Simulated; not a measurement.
## Generalised stacking fault in ZnSe

Level of theory: DFT r2SCAN, scalar-relativistic, plane waves, PAW. Cutoff 500 eV, Γ-centred 8×8×3 k-points, Gaussian smearing of 0.05 eV. No spin polarisation. Energies are free energies at this smearing, counted from the undisturbed cell; pressure is positive in compression.

Zero of the scan (relaxed at this level):

```
Zn Se
1.0
     2.83295   -2.83295    0.00000
     2.83295    0.00000   -2.83295
     5.66589    5.66589    5.66589
Zn Se
3 3
Direct
  0.00000 0.00000 0.79170
  0.33333 0.33333 0.45837
  0.66667 0.66667 0.12503
  0.66667 0.66667 0.87503
  0.00000 0.00000 0.54170
  0.33333 0.33333 0.20837
```

The cut lies on the cell's a–b face, a (1 -1 1) plane (indices in the standard cell, whose axes needn't be the Cartesian ones shown) of area 13.90 Å², between layers 2.45 Å apart. Vector c is tilted by f times 1·a + 0·b (length 4.006 Å) with the atoms' Cartesian places fixed: one unrelaxed fault a cell.

```tsv
f	γ (mJ/m²)	shear traction, the slope of γ along the slip (GPa)	gap on the mesh (eV)
0.0000	0	0.0	1.87
0.1000	54	2.7	1.74
0.2000	222	5.6	1.57
0.3000	487	7.2	1.37
0.4000	753	5.4	1.18
0.5000	869	0.0	1.10
```

By symmetry 0.6000 repeats 0.4000, 0.8000 repeats 0.2000 in energy, with the opposite slope along the path.

Cost: 6 runs of about 13 core-minutes in all, on Arm Neoverse V2 (shared hosts).